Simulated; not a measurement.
A relaxation computed with an electronic-structure code, from input to last step.

```yaml
crystal:
  lattice:
    - [-1.962, 1.962, 5.2285]
    - [1.962, -1.962, 5.2285]
    - [1.962, 1.962, -5.2285]
  atoms:
    - { symbol: "Y", position: [0.0, 0.0, 0.0] }
    - { symbol: Mn, position: [0.75, 0.25, 0.5], spin: 2.0 }
    - { symbol: Mn, position: [0.25, 0.75, 0.5], spin: 2.0 }
    - { symbol: Si, position: [0.375, 0.375, 0.0] }
    - { symbol: Si, position: [0.625, 0.625, 0.0] }
basis:
  ecutwfc: 420
kpoints:
  mp_grid: { grid: [6, 6, 6] }
hamiltonian:
  xc: pbe
scf:
  occupations: { method: gaussian, width: 0.1 }
  lower_state_search: "off"
output:
  forces: true
  stress: true
  eigenvalues: true
  populations: true
magnetization:
  spin_polarized: true
relax:
  adjacent_minimum: "off"
  f_tol: 0.04
  max_steps: 70
  cell: { stress_tol: 0.4 }
```

```bash
dft run input.yaml --threads 1 --pin off --max-ram 2560MiB --backend cpu --events-out ev --progress --plain --runs-dir out
```

Theory: DFT PBE, scalar-relativistic, plane waves, PAW.

Of 5 frames 4 are shown, positions in Å and forces in eV/Å; the SCF threshold varies from step to step. Steps run on the plane waves of an earlier cell, with a Pulay correction in the pressure. The basis is chosen afresh for the last frame, the zero of the energies, and at times for earlier ones too; energy and pressure can step there, also at an unchanged geometry. Where two frames share a geometry here, they differ by under 2 meV/atom and 0.3 GPa.

```xyz
5
Lattice="-1.9620 1.9620 5.2285 1.9620 -1.9620 5.2285 1.9620 1.9620 -5.2285" Properties=species:S:1:pos:R:3:forces:R:3 pbc="T T T" step=1 free_energy_over_end_meV_per_atom=9.51 pressure_GPa=-2.80
Y     0.0000    0.0000    0.0000    0.0000    0.0000    0.0000
Mn    0.0000    1.9620    2.6143    0.0000    0.0000    0.0000
Mn    1.9620    0.0000    2.6143    0.0000    0.0000    0.0000
Si    0.0000    0.0000    3.9214    0.0000    0.0000    0.5219
Si    0.0000    0.0000    6.5356    0.0000    0.0000   -0.5219
5
Lattice="-1.9389 1.9389 5.1614 1.9389 -1.9389 5.1614 1.9389 1.9389 -5.1614" Properties=species:S:1:pos:R:3:forces:R:3 pbc="T T T" step=2 free_energy_over_end_meV_per_atom=0.36 pressure_GPa=1.12
Y     0.0000    0.0000    0.0000    0.0000    0.0000    0.0000
Mn    0.0000    1.9389    2.5807    0.0000    0.0000    0.0000
Mn    1.9389    0.0000    2.5807    0.0000    0.0000    0.0000
Si    0.0000    0.0000    3.9152    0.0000    0.0000    0.0789
Si    0.0000    0.0000    6.4075    0.0000    0.0000   -0.0789
5
Lattice="-1.9435 1.9435 5.1679 1.9435 -1.9435 5.1679 1.9435 1.9435 -5.1679" Properties=species:S:1:pos:R:3:forces:R:3 pbc="T T T" step=3 free_energy_over_end_meV_per_atom=0.01 pressure_GPa=0.32
Y     0.0000    0.0000    0.0000    0.0000    0.0000    0.0000
Mn    0.0000    1.9435    2.5840    0.0000    0.0000    0.0000
Mn    1.9435    0.0000    2.5840    0.0000    0.0000    0.0000
Si    0.0000    0.0000    3.9185    0.0000    0.0000    0.0775
Si    0.0000    0.0000    6.4173    0.0000    0.0000   -0.0775
5
Lattice="-1.9441 1.9441 5.1746 1.9441 -1.9441 5.1746 1.9441 1.9441 -5.1746" Properties=species:S:1:pos:R:3:forces:R:3 pbc="T T T" step=5 free_energy_over_end_meV_per_atom=0.00 pressure_GPa=-0.02
Y     0.0000    0.0000    0.0000    0.0000    0.0000    0.0000
Mn    0.0000    1.9441    2.5873    0.0000    0.0000    0.0000
Mn    1.9441    0.0000    2.5873    0.0000    0.0000    0.0000
Si    0.0000    0.0000    3.9286    0.0000    0.0000   -0.0049
Si    0.0000    0.0000    6.4206    0.0000    0.0000    0.0049
```

Time: 53 s on 1 thread of Arm Neoverse V1 (shared host), peak memory 0.45 GiB.

The k mesh is coarse. Only parallel moments were tried here.